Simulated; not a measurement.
## A run on SiO2 that went wrong

Someone meant to compute SiO2 with PBE, plane waves and PAW and wrote this input.

```yaml
crystal:
  lattice:
    - [9.5630048706, 0.0, 0.0]
    - [-4.7815024353, 8.2818051544, 0.0]
    - [0.0, 0.0, 10.4716442892]
  atoms:
    - { symbol: Si, position: [0.0, 0.5, 0.3333333333] }
    - { symbol: Si, position: [0.5, 0.5, 0.6666666667] }
    - { symbol: Si, position: [0.5, 0.0, 0.0] }
    - { symbol: O, position: [0.58278926, 0.79139463, 0.8333333333] }
    - { symbol: O, position: [0.79139463, 0.58278926, 0.5] }
    - { symbol: O, position: [0.79139463, 0.20860537, 0.1666666667] }
    - { symbol: O, position: [0.41721074, 0.20860537, 0.8333333333] }
    - { symbol: O, position: [0.20860537, 0.41721074, 0.5] }
    - { symbol: O, position: [0.20860537, 0.79139463, 0.1666666667] }
basis:
  ecutwfc: 420
kpoints:
  mp_grid: { grid: [3, 3, 2] }
hamiltonian:
  xc: pbe
scf:
  occupations: { method: gaussian, width: 0.1 }
  max_iter: 57
output:
  forces: true
  stress: true
  eigenvalues: true
```

Command:

```bash
dft run input.yaml --threads 2 --pin off --max-ram 5120MiB --backend cpu --events-out ev --progress --plain --runs-dir out
```

From the log (HF is the Harris–Foulkes energy, dr2 the density residual in eV):

```text
Pseudopotential: Si, paw, valence charge 4, recommended cutoff 420 eV (normal)
Pseudopotential: O, paw, valence charge 6, recommended cutoff 420 eV (normal)
Crystal: 9 atoms, lattice volume = 829.343 Å³
Basis set: ecut = 420 eV, 16247 PW (Γ), exchange–correlation on 128×128×144 points (8 copies of the dense FFT grid, shifted against one another)
Bands: 33, of which v1, the nominal top of the filled ones, is band 24 counted from 1 (23 counted from 0)
Symmetry: 12 space group operations
Space group: P6422 (ITA 181), of the structure as read, at distance tolerance 9.4e-5 Å
k-points: 6 of 18
Initial density: superposition of atomic densities, corrected by the library's trained network
SCF iter   1: HF=-5272.231936 eV  Δρ=1.13e-2  dr2=6.14e-1
SCF iter   2: HF=-5272.386969 eV  Δρ=3.20e-2  dr2=2.35e0  recentre
SCF iter   3: HF=-5272.206698 eV  Δρ=9.08e-3  dr2=3.52e-1
SCF iter   4: HF=-5272.199001 eV  Δρ=1.56e-3  dr2=2.56e-2
   ...
SCF iter   9: HF=-5272.206848 eV  Δρ=5.64e-5  dr2=7.99e-6
SCF iter  10: HF=-5272.206848 eV  Δρ=1.32e-5  dr2=5.82e-7
SCF iter  11: F=-5272.206848 eV  HF=-5272.206848 eV  Δρ=3.39e-6  dr2=4.82e-8
SCF 1 converged in 11 iterations: F = -5272.206848 eV  dr2 = 4.82e-8
SCF converged after 11 iterations
Free energy (F): -5272.206848 eV
E sigma→0 (E₀):  -5271.975025 eV
Entropy (-TS):   -0.463647 eV (-51.516 meV/atom)
Fermi energy:    -5.391066 eV
--- Forces (eV/Å), atoms counted from 1 ---
  atom   1  Si    -0.00000000    -0.00000000    -0.00000000
  atom   2  Si     0.00000000    -0.00000000     0.00000000
  atom   3  Si     0.00000000    -0.00000000    -0.00000000
  atom   4  O     -0.49759846    -0.28728861    -0.00000000
  atom   5  O      0.00000000    -0.57457721     0.00000000
  atom   6  O     -0.49759846     0.28728861     0.00000000
  atom   7  O      0.49759846     0.28728861    -0.00000000
  atom   8  O      0.00000000     0.57457721     0.00000000
  atom   9  O      0.49759846    -0.28728861     0.00000000
--- Stress (GPa, compression-positive) ---
       -3.304143       0.000000      -0.000000
        0.000000      -3.304143       0.000000
       -0.000000      -0.000000      -3.267483
  P = ⅓ Tr σ = -3.2919 GPa (-32.919 kbar)
```

**Question.** The run converged, but its numbers aren't those of the intended crystal and state. Why?

**Answer.** The fault is lattice vectors in bohr read as angstrom. Every length is 1.89 times too long, so the atoms are nearly free. The cure is the vectors in angstrom.

Fix (which also takes the mesh and smearing and iteration limit of the reference run):

```diff
 crystal:
   lattice:
-    - [9.5630048706, 0.0, 0.0]
-    - [-4.7815024353, 8.2818051544, 0.0]
-    - [0.0, 0.0, 10.4716442892]
+    - [5.0605222284, 0.0, 0.0]
+    - [-2.5302611142, 4.3825408062, 0.0]
+    - [0.0, 0.0, 5.54135331]
 kpoints:
-  mp_grid: { grid: [3, 3, 2] }
+  mp_grid: { grid: [6, 6, 4] }
 scf:
-  occupations: { method: gaussian, width: 0.1 }
-  max_iter: 57
+  occupations: { method: gaussian, width: 0.02 }
```

Result of the mended run: a pressure of 4.98 GPa, a largest force of 0.248 eV/Å, a gap on the mesh of 5.72 eV. The faulty run's energy lay 5.57 eV per atom higher.

Time of the mended run: 2.2 s on 2 threads of Intel(R) Xeon(R) 6975P-C (Granite Rapids) (shared host), peak memory 0.41 GiB.

This form isn't the usual stable structure of the compound.